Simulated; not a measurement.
ScHg under pressure

Method: DFT r2SCAN, scalar-relativistic, plane waves, PAW. Run with 500 eV cutoff, 12×12×12 k-mesh, Gaussian smearing of 0.10 eV, no spin polarisation.

Starting point, cell and atoms relaxed:

```
CELL_PARAMETERS angstrom
3.49866 0.00000 0.00000
0.00000 3.49866 0.00000
0.00000 0.00000 3.49866
ATOMIC_POSITIONS crystal
Sc 0.50000 0.50000 0.50000
Hg 0.00000 0.00000 0.00000
```

Cell and atoms are relaxed at each pressure within the symmetry of the start, at zero temperature, so transitions that lower the symmetry aren't seen. The k-mesh given is that at zero pressure and may differ at others. a, b and c are the lengths of the cell vectors above.

Spin–orbit coupling is left out, which can shift energies with elements as heavy as these.

| P (GPa) | V (Å³/atom) | V/V0 | a (Å) | b (Å) | c (Å) |
| --- | --- | --- | --- | --- | --- |
| -3 | 22.23 | 1.038 | 3.543 | 3.543 | 3.543 |
| 0 | 21.41 | 1.000 | 3.499 | 3.499 | 3.499 |
| 3 | 20.73 | 0.968 | 3.461 | 3.461 | 3.461 |
| 8 | 19.81 | 0.925 | 3.409 | 3.409 | 3.409 |
| 15 | 18.82 | 0.879 | 3.351 | 3.351 | 3.351 |
| 30 | 17.29 | 0.808 | 3.258 | 3.258 | 3.258 |
| 60 | 15.36 | 0.718 | 3.132 | 3.132 | 3.132 |

Problem. What bulk modulus and pressure derivative fit these points?

Solution. A third-order Birch–Murnaghan fit gives B0 = 88 GPa and B0' = 4.3.

Cost: 7 of the runs behind this (inputs of 2 atoms) needed 37 to 44 s of wall time each (median 38 s), on one thread of Arm Neoverse V1 or Arm Neoverse V2. Of these: r2SCAN cell relaxation, 38 s. Launch command: `dft run input.yaml --threads 1 --pin off --max-ram 2560MiB --backend cpu --events-out ev --progress --plain --runs-dir out`. The hosts were shared, so the times are rough. The program was a development build.
